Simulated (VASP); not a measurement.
Cu3Ge:

```xyz
4
Lattice="2.7284 0.0000 0.0000 -1.3642 2.3628 0.0000 0.0000 0.0000 8.2695" Properties=species:S:1:pos:R:3 pbc="T T T"
Cu    0.0000    0.0000    4.1347
Cu    1.3642    0.7876    6.1385
Cu    1.3642    0.7876    2.1310
Ge    0.0000    0.0000    0.0000
```

The cell comes from a database or a generator and needn't be the stable form of this composition.

| Item | Value |
| --- | --- |
| Program | VASP 6.6.1 |
| Task | relaxation of cell and atoms |
| Functional | r2SCAN |
| Dispersion | rVV10 |
| Potentials or basis | VASP PAW PBE potentials, release 64 (Cu, Ge_d) |
| Cutoff | 600 eV |
| k mesh | 18 × 18 × 6 |
| Occupations | gaussian, width 0.1 eV |
| Spin | no spin polarisation |

At the start: pressure -5.1 GPa; volume 13.33 Å³/atom.

**Question.** How do energy, volume and symmetry change on relaxing?

**Answer.** Over 10 steps the energy falls by 9.3 meV/atom and the volume is 12.78 Å³/atom (-4.1 %); space group P-6m2 (No. 187, to 0.05 Å).

Step by step:
```csv
step,energy change (eV),largest force (eV/Å),pressure (GPa),volume (Å³)
1,0.0000,0.0303,-5.09,53.31
2,-0.0284,0.0651,2.76,50.11
3,-0.0369,0.0330,-0.01,51.11
4,-0.0369,0.0344,0.07,51.06
5,-0.0370,0.0260,0.07,51.06
6,-0.0372,0.0107,0.07,51.06
7,-0.0370,0.0230,0.10,51.06
8,-0.0372,0.0021,0.10,51.06
9,-0.0372,0.0016,-0.12,51.14
10,-0.0372,0.0002,-0.04,51.11
```

Final structure:
```
CELL_PARAMETERS angstrom
2.69603 0.00000 0.00000
-1.34801 2.33483 0.00000
0.00000 0.00000 8.11929
ATOMIC_POSITIONS crystal
Cu 0.00000 0.00000 0.50000
Cu 0.66667 0.33333 0.74289
Cu 0.66667 0.33333 0.25710
Ge 0.00000 0.00000 0.00000
```

Caveat: the PAW data sets were made with another functional, which shifts forces and pressure a little; pairwise dispersion overbinds metals, which lowers pressure and volume.

Timing: the VASP run behind this (4 atoms in its input) needed 1.9 h on one MPI rank of Intel Xeon Platinum 8375C (Ice Lake). Command: `mpirun -np 1 vasp_std > vasp.out`. The host was shared with other jobs, which can slow a run.
